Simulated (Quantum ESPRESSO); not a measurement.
Here is a Quantum ESPRESSO 7.5 calculation.

File pw.in:

```
&CONTROL
  calculation = 'scf'
  prefix = 'pwscf'
  outdir = './tmp'
  pseudo_dir = './pseudo'
  tprnfor = .true.
  tstress = .true.
  disk_io = 'low'
/
&SYSTEM
  ibrav = 0
  nat = 3
  ntyp = 2
  ecutwfc = 68
  ecutrho = 544
  nbnd = 31
  occupations = 'smearing'
  smearing = 'fd'
  degauss = 0.00367493
/
&ELECTRONS
  conv_thr = 6d-10
  electron_maxstep = 120
  mixing_beta = 0.5
/
ATOMIC_SPECIES
Pt   195.0840 pt_pbesol_v1.4.uspp.F.UPF
Sn   118.7100 sn_pbesol_v1.4.uspp.F.UPF
CELL_PARAMETERS angstrom
   0.0000000000    3.2125000000    3.2125000000
   3.2125000000    0.0000000000    3.2125000000
   3.2125000000    3.2125000000    0.0000000000
ATOMIC_POSITIONS crystal
Pt     0.0000000000    0.0000000000    0.0000000000
Sn     0.7500000000    0.7500000000    0.7500000000
Sn     0.2500000000    0.2500000000    0.2500000000
K_POINTS automatic
7 7 7 0 0 0
```

File bands.in:

```
&CONTROL
  calculation = 'bands'
  prefix = 'pwscf'
  outdir = './tmp'
  pseudo_dir = './pseudo'
  disk_io = 'low'
  verbosity = 'high'
/
&SYSTEM
  ibrav = 0
  nat = 3
  ntyp = 2
  ecutwfc = 68
  ecutrho = 544
  nbnd = 31
  occupations = 'smearing'
  smearing = 'fd'
  degauss = 0.00367493
/
&ELECTRONS
  conv_thr = 1d-08
  electron_maxstep = 120
  mixing_beta = 0.5
  diago_full_acc = .true.
  startingwfc = 'random'
/
ATOMIC_SPECIES
Pt   195.0840 pt_pbesol_v1.4.uspp.F.UPF
Sn   118.7100 sn_pbesol_v1.4.uspp.F.UPF
CELL_PARAMETERS angstrom
   0.0000000000    3.2125000000    3.2125000000
   3.2125000000    0.0000000000    3.2125000000
   3.2125000000    3.2125000000    0.0000000000
ATOMIC_POSITIONS crystal
Pt     0.0000000000    0.0000000000    0.0000000000
Sn     0.7500000000    0.7500000000    0.7500000000
Sn     0.2500000000    0.2500000000    0.2500000000
K_POINTS crystal
60
 0.0000000000  0.0000000000  0.0000000000 1
 0.0625000000  0.0000000000  0.0625000000 1
 0.1250000000  0.0000000000  0.1250000000 1
 0.1875000000  0.0000000000  0.1875000000 1
 0.2500000000  0.0000000000  0.2500000000 1
 0.3125000000  0.0000000000  0.3125000000 1
 0.3750000000  0.0000000000  0.3750000000 1
 0.4375000000  0.0000000000  0.4375000000 1
 0.5000000000  0.0000000000  0.5000000000 1
 0.5000000000  0.0625000000  0.5625000000 1
 0.5000000000  0.1250000000  0.6250000000 1
 0.5000000000  0.1875000000  0.6875000000 1
 0.5000000000  0.2500000000  0.7500000000 1
 0.4375000000  0.3125000000  0.7500000000 1
 0.3750000000  0.3750000000  0.7500000000 1
 0.3375000000  0.3375000000  0.6750000000 1
 0.3000000000  0.3000000000  0.6000000000 1
 0.2625000000  0.2625000000  0.5250000000 1
 0.2250000000  0.2250000000  0.4500000000 1
 0.1875000000  0.1875000000  0.3750000000 1
 0.1500000000  0.1500000000  0.3000000000 1
 0.1125000000  0.1125000000  0.2250000000 1
 0.0750000000  0.0750000000  0.1500000000 1
 0.0375000000  0.0375000000  0.0750000000 1
 0.0000000000  0.0000000000  0.0000000000 1
 0.0625000000  0.0625000000  0.0625000000 1
 0.1250000000  0.1250000000  0.1250000000 1
 0.1875000000  0.1875000000  0.1875000000 1
 0.2500000000  0.2500000000  0.2500000000 1
 0.3125000000  0.3125000000  0.3125000000 1
 0.3750000000  0.3750000000  0.3750000000 1
 0.4375000000  0.4375000000  0.4375000000 1
 0.5000000000  0.5000000000  0.5000000000 1
 0.5250000000  0.4500000000  0.5250000000 1
 0.5500000000  0.4000000000  0.5500000000 1
 0.5750000000  0.3500000000  0.5750000000 1
 0.6000000000  0.3000000000  0.6000000000 1
 0.6250000000  0.2500000000  0.6250000000 1
 0.5833333333  0.2500000000  0.6666666667 1
 0.5416666667  0.2500000000  0.7083333333 1
 0.5000000000  0.2500000000  0.7500000000 1
 0.5000000000  0.2857142857  0.7142857143 1
 0.5000000000  0.3214285714  0.6785714286 1
 0.5000000000  0.3571428571  0.6428571429 1
 0.5000000000  0.3928571429  0.6071428571 1
 0.5000000000  0.4285714286  0.5714285714 1
 0.5000000000  0.4642857143  0.5357142857 1
 0.5000000000  0.5000000000  0.5000000000 1
 0.4821428571  0.4821428571  0.5357142857 1
 0.4642857143  0.4642857143  0.5714285714 1
 0.4464285714  0.4464285714  0.6071428571 1
 0.4285714286  0.4285714286  0.6428571429 1
 0.4107142857  0.4107142857  0.6785714286 1
 0.3928571429  0.3928571429  0.7142857143 1
 0.3750000000  0.3750000000  0.7500000000 1
 0.6250000000  0.2500000000  0.6250000000 1
 0.5937500000  0.1875000000  0.5937500000 1
 0.5625000000  0.1250000000  0.5625000000 1
 0.5312500000  0.0625000000  0.5312500000 1
 0.5000000000  0.0000000000  0.5000000000 1
```

Potentials or basis: GBRV 1.5 PBEsol.

Command:

```sh
$ OMP_NUM_THREADS=1 mpirun -n 2 pw.x -nk 2 -in pw.in > pw.out
$ OMP_NUM_THREADS=1 mpirun -n 2 pw.x -nk 2 -in bands.in > bands.out
```

**Question.** Predict the band gap on the k mesh.

**Answer.** None (metal or under the smearing width).

**Question.** What does it give for the pressure?

**Answer.** 1.3 GPa.

Levels at the corners of the path, in eV from the Fermi level:
| point | band 20 | band 21 | band 22 | band 23 | band 24 | band 25 |
| --- | --- | --- | --- | --- | --- | --- |
| Γ | -2.98 | 2.36 | 2.36 | 2.36 | 2.67 | 2.67 |
| X | -3.58 | -3.48 | -3.48 | -0.61 | 2.01 | 7.07 |
| W | -3.77 | -3.58 | -2.30 | 2.12 | 2.12 | 4.25 |
| K | -3.70 | -3.05 | -2.34 | 0.26 | 3.53 | 4.66 |
| Γ | -2.98 | 2.36 | 2.36 | 2.36 | 2.67 | 2.67 |
| L | -3.66 | -0.74 | -0.74 | 0.65 | 0.92 | 2.71 |
| U | -3.70 | -3.05 | -2.34 | 0.26 | 3.53 | 4.66 |
| W | -3.77 | -3.58 | -2.30 | 2.12 | 2.12 | 4.25 |
| L | -3.66 | -0.74 | -0.74 | 0.65 | 0.92 | 2.71 |
| K | -3.70 | -3.05 | -2.34 | 0.26 | 3.53 | 4.66 |
| U | -3.70 | -3.05 | -2.34 | 0.26 | 3.53 | 4.66 |
| X | -3.58 | -3.48 | -3.48 | -0.61 | 2.01 | 7.07 |

Caveat: some levels on the path didn't converge; spin-orbit coupling is left out, which moves the levels of the heavy elements.

The PBEsol band structure behind this (3 atoms in its input) took 2.4 min (wall time) on 2 MPI ranks of Arm Neoverse V2. The host was shared, so the time is rough.
